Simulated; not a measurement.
Clean, relaxed (110) surface of TiPbO$_{3}$, space group Pm-3m (No. 221) (top face towards +c; atoms held fixed, by place in the list: 1, 2, 3, 4, 5, 6, 7):

```
CELL_PARAMETERS angstrom
3.91933 0.00000 0.00000
0.00000 5.54277 0.00000
0.00000 0.00000 23.92846
ATOMIC_POSITIONS crystal
O 0.50000 0.25000 0.35523
O 0.50000 0.75000 0.35523
Ti 0.50000 0.00000 0.41314
Pb 0.00000 0.50000 0.41314
O 0.00000 0.00000 0.41314
O 0.50000 0.75000 0.47105
O 0.50000 0.25000 0.47105
Ti 0.50000 0.50000 0.52181
Pb 0.00000 0.00000 0.51174
O 0.00000 0.50000 0.53857
O 0.50000 0.26275 0.59418
O 0.50000 0.73725 0.59418
Ti 0.50000 0.00000 0.63652
Pb 0.00000 0.50000 0.63615
O 0.00000 0.00000 0.65685
```

The calculation used an electronic-structure code, DFT PBEsol, scalar-relativistic, plane waves, PAW. Plane waves to 420 eV, a k mesh through Γ of 7×5×1 on the computed 15-atom cell and Gaussian smearing (0.05 eV); no spin polarisation. The cell repeats along c with a dipole correction in the vacuum.

With the adsorbate the run is spin-polarised, so any moments that the slab's own atoms take up count into E_ads.

F (atom) is adsorbed on the top face, one adsorbate per 21.7 Å², and relaxed from 2 starting sites (fractions of a and b). E_ads counts from the clean slab and the free adsorbate (spin-polarised where it has unpaired electrons); negative means bound. Heights count from the highest slab atom after relaxation. Δφ is the top face's. Δp counts per cell along +c. Bonded neighbours lie within 1.25 times the sum of covalent radii (1.35 for H) and, on that scale, within 12 % of the closest. With the adsorbate the cell is lengthened along c to keep the vacuum.

```csv
start,ends at,E_ads (eV),height (Å),shortest contact,Δφ (eV),Δp (e·Å)
"top (O) at (0.00, 0.00)","(0.00, 0.00), 2 bonded neighbours (Ti), largest slab move 0.9 Å",-3.15,1.77,F–O 2.25 Å,+3.31,-0.403
"hollow (Pb-Ti) at (0.25, 0.75)","(0.48, 0.79), 1 bonded neighbour (Ti)",-6.26,1.22,F–Ti 1.86 Å,+2.17,-0.260
```

Among the sites tried, the lowest end comes from the hollow (Pb-Ti) at (0.25, 0.75) start; other sites may lie lower.

Each end is the local minimum or symmetric point that its start leads to. This ideal cut is polar: the work functions of its two faces differ by 5.9 eV. Real polar faces reconstruct or get covered, and then bind electron donors or acceptors far more weakly. The slab is only 6.9 Å thick, so the energies aren't converged with thickness.

Spin polarisation was left out for TiPbO3 (a zero moment there is imposed), and a magnetic state may lie lower.

Wall time of the runs, where recorded: PBEsol cell relaxation (5 atoms), 8.1 s on one thread; PBEsol single point, 2.4 min on 4 threads; PBEsol relaxation (3 runs, 15 to 16 atoms), 12 to 34 min each on 2 threads. They ran on various AMD EPYC, Arm Neoverse and Intel Xeon processors (where recorded). Launch command of the longest: `dft run input.yaml --threads 2 --pin off --max-ram 5120MiB --backend cpu --events-out ev --progress --plain --runs-dir out`. This isn't a like-for-like benchmark. Some hosts were shared with other jobs. The program was a development build.
